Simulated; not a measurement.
Does relaxation matter for the field gradients of MgH₂Se₂O₈?

Start: a Materials Project structure (computed, not necessarily an observed phase), taken as it stands.

Space group P2_1/c (No. 14); a = 5.2122, b = 8.6906, c = 8.5727 Å, β = 118.47°.

```
site  Wyckoff  site symmetry       x       y       z
  Mg       2a             -1  0.0000  0.0000  0.0000
   H       4e              1  0.5582  0.9868  0.3474
  Se       4e              1  0.3356  0.8182  0.7850
 O11       4e              1  0.6871  0.0814  0.3981
 O13       4e              1  0.3419  0.3511  0.5419
 O17       4e              1  0.9417  0.3682  0.6849
 O21       4e              1  0.6948  0.1352  0.7797
```

One atom of each set is listed.

Computed with an electronic-structure code: DFT, PBE, plane waves and PAW, scalar-relativistic, 420 eV cutoff, Γ-centred 5×3×3 k-points, Fermi–Dirac smearing 0.02 eV.

The largest force at the start is 0.29 eV/Å. Relaxing the ions at fixed cell moves them by 0.023 Å at most (atom 3, H) and 0.015 Å rms. End positions:

Mg (0.0000, 0.0000, 0.0000)
H (0.5612, 0.9862, 0.3462)
Se (0.3346, 0.8186, 0.7851)
O11 (0.6899, 0.0802, 0.3971)
O13 (0.3436, 0.3514, 0.5432)
O17 (0.9405, 0.3680, 0.6837)
O21 (0.6960, 0.1366, 0.7800)

```csv
site,moved (Å),first shell before,first shell after,V_zz before (10²¹ V/m²),η before
Mg,0.000,6 O at 2.09–2.15 Å,6 O at 2.09–2.15 Å,0.67,0.12
H,0.023,1 O at 1.02 Å,1 O at 1.01 Å,2.50,0.21
Se,0.007,4 O at 1.64–1.75 Å,4 O at 1.64–1.74 Å,6.11,0.43
O11,0.023,"1 H at 1.02 Å, 1 Se at 1.75 Å, angle 106°","1 H at 1.01 Å, 1 Se at 1.74 Å, angle 106°",-15.76,0.98
O13,0.011,"1 Se at 1.65 Å, 1 Mg at 2.09 Å, angle 133°","1 Se at 1.65 Å, 1 Mg at 2.09 Å, angle 133°",18.45,0.16
O17,0.009,"1 Se at 1.64 Å, 1 Mg at 2.09 Å, angle 136°","1 Se at 1.64 Å, 1 Mg at 2.09 Å, angle 136°",18.59,0.05
O21,0.013,"1 Se at 1.67 Å, 1 Mg at 2.15 Å; also 1 H at 1.64 Å","1 Se at 1.66 Å, 1 Mg at 2.15 Å; also 1 H at 1.65 Å",18.19,0.27
```

Q: How do the gradients change?

A: 

```json
{"site": "Mg", "V_zz after": "0.70", "η after": "0.28", "change of V_zz": "+0.03"}
{"site": "H", "V_zz after": "2.60", "η after": "0.21", "change of V_zz": "+0.10"}
{"site": "Se", "V_zz after": "6.29", "η after": "0.41", "change of V_zz": "+0.18"}
{"site": "O11", "V_zz after": "-15.69", "η after": "0.97", "change of V_zz": "+0.07"}
{"site": "O13", "V_zz after": "18.20", "η after": "0.16", "change of V_zz": "-0.25"}
{"site": "O17", "V_zz after": "18.32", "η after": "0.05", "change of V_zz": "-0.27"}
{"site": "O21", "V_zz after": "18.01", "η after": "0.26", "change of V_zz": "-0.18"}
```

The largest change of V_zz is on O17, from 18.59 to 18.32. In per cent, |V_zz| changes by +5 on Mg, +4 on H, +3 on Se, -1 to 0 on O (all sites that start above 0.5). Where |V_zz| stays above 0.1, η moves most on Mg, from 0.12 to 0.28.

Cost: of two timed runs behind this (inputs of 26 atoms), the shorter needed 57 s of wall time and the longer 2.5 min, on one thread of Arm Neoverse V2. Launch command: `dft run input.yaml --threads 1 --pin off --max-ram 3072MiB --backend cpu --events-out ev --progress --plain --runs-dir out`. The hosts were shared, and the program was a development build.
